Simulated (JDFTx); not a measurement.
TiRh:

```
CELL_PARAMETERS angstrom
3.11520 0.00000 0.00000
0.00000 3.11520 0.00000
0.00000 0.00000 3.11520
ATOMIC_POSITIONS crystal
Rh 0.00000 0.00000 0.00000
Ti 0.50000 0.50000 0.50000
```

The cell comes from a database or a generator and needn't be the stable form of this composition.

- Program: JDFTx 1.7.0 (patched build)
- Task: single point
- Functional: PBE
- Potentials or basis: PseudoDojo-SR-PBE-0.5-standard
- Cutoff: 1197 eV
- Density cutoff: 9578 eV
- k mesh: 9 × 9 × 9
- Occupations: fermi-dirac, width 0.05 eV
- Spin: no spin polarisation

On this cell: pressure -0.7 GPa; largest force zero by symmetry; band gap on the k mesh none (metal or under the smearing width).

The same run follows on a disturbed copy (atoms moved at random, drawn with an rms of 0.05 Å):

```
CELL_PARAMETERS angstrom
3.11520 0.00000 0.00000
0.00000 3.11520 0.00000
0.00000 0.00000 3.11520
ATOMIC_POSITIONS crystal
Rh 0.99062 0.00905 0.01545
Ti 0.50750 0.49738 0.48607
```

Question: What changes?

Answer: The energy (extrapolated to zero smearing) moves by +12.3 meV/atom; pressure -0.1 GPa; largest force 0.442 eV/Å; band gap on the k mesh none (metal or under the smearing width).

Forces on the atoms (eV/Å):
```
Rh   0.209 -0.145 -0.362
Ti  -0.209  0.145  0.361
```

Stress tensor (GPa, compression positive):
```
 0.06 -0.07 -0.16
-0.07  0.18  0.11
-0.16  0.11 -0.45
```

Of two timed runs behind this (PBE single point; inputs of 2 atoms), the shorter took 83 s of wall time and the longer 12 min, on one thread of Arm Neoverse V2. Launch command: `jdftx -c 1 -i TiRh.in -o TiRh.out`. The hosts were shared with other jobs.
